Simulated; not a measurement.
Input of a run:

Contents of input.yaml:

```yaml
crystal:
  lattice: { a: 5.38259224, b: 5.38259224, c: 5.38259224, alpha: 90.0, beta: 90.0, gamma: 90.0 }
  space_group: 225
  reduce_to_primitive: true
  atoms:
    - { symbol: Se, wyckoff: "4b", position: [0.5, 0.0, 0.0] }
    - { symbol: Ge, wyckoff: "4a", position: [0.0, 0.0, 0.0] }
hamiltonian:
  xc: r2scan
  pseudopotentials: { kind: paw_fr }
  dispersion: d3bj
magnetization:
  noncollinear: true
  spin_orbit: true
kpoints:
  mp_grid: { grid: [8, 8, 8] }
scf:
  occupations: { method: cold, width: 0.01 }
  n_extra_bands: 6
output:
  forces: true
  stress: true
  eigenvalues: true
  dos: { projected: true, de: 0.05, nscf_kmesh: { grid: [12, 12, 12] } }
```

Potentials or basis: built-in PAW.

Launch:

```bash
$ dft run input.yaml --threads 1 --pin off --max-ram 2560MiB --backend cpu --events-out ev --progress --plain --runs-dir out
```

Problem. What does it give for the band gap on the k mesh?

Solution. 0.20 eV, direct.

Problem. Predict the pressure.

Solution. 9.1 GPa.

States per cell in windows of 1 eV (zero at the valence-band top; states under -8 eV left out):
```tsv
from (eV)	total	Se 4p j=1.5	Ge 4p j=1.5	Se 4p j=0.5	Ge 4p j=0.5	Ge 4s j=0.5	Se 4s j=0.5
-8.0	0.32	0.09	0.06	0.05	0.03	0.07	0.03
-7.0	0.62	0.21	0.15	0.12	0.07	0.05	0.02
-6.0	1.02	0.38	0.21	0.23	0.12	0.04	0.02
-5.0	1.18	0.50	0.22	0.28	0.12	0.05	0.02
-4.0	1.19	0.56	0.17	0.28	0.09	0.07	0.02
-3.0	0.69	0.30	0.10	0.11	0.05	0.10	0.01
-2.0	0.85	0.29	0.12	0.13	0.06	0.21	0.02
-1.0	0.31	0.09	0.05	0.04	0.03	0.08	0.01
0.0	0.47	0.02	0.23	0.01	0.15	0.00	0.04
1.0	1.12	0.10	0.53	0.05	0.27	0.03	0.09
2.0	0.93	0.14	0.35	0.07	0.17	0.04	0.05
3.0	1.12	0.17	0.34	0.09	0.17	0.04	0.03
4.0	1.25	0.21	0.38	0.10	0.17	0.02	0.01
5.0	0.71	0.14	0.20	0.07	0.11	0.01	0.01
6.0	0.41	0.09	0.14	0.04	0.05	0.00	0.00
7.0	0.00	0.00	0.00	0.00	0.00	0.00	0.00
```

Caveat: the PAW data sets come from PBE, with cores solved anew for the run's functional, which leaves a small shift of forces and pressure; the dispersion damping was fitted for another functional or another form of the correction. A k mesh can miss the band edges.

Time and hardware: the run behind this (2 atoms in its input) needed 47 s of wall time on one thread of Arm Neoverse V1, with a peak memory of 0.6 GiB. The host was shared with other jobs. The program was a development build.
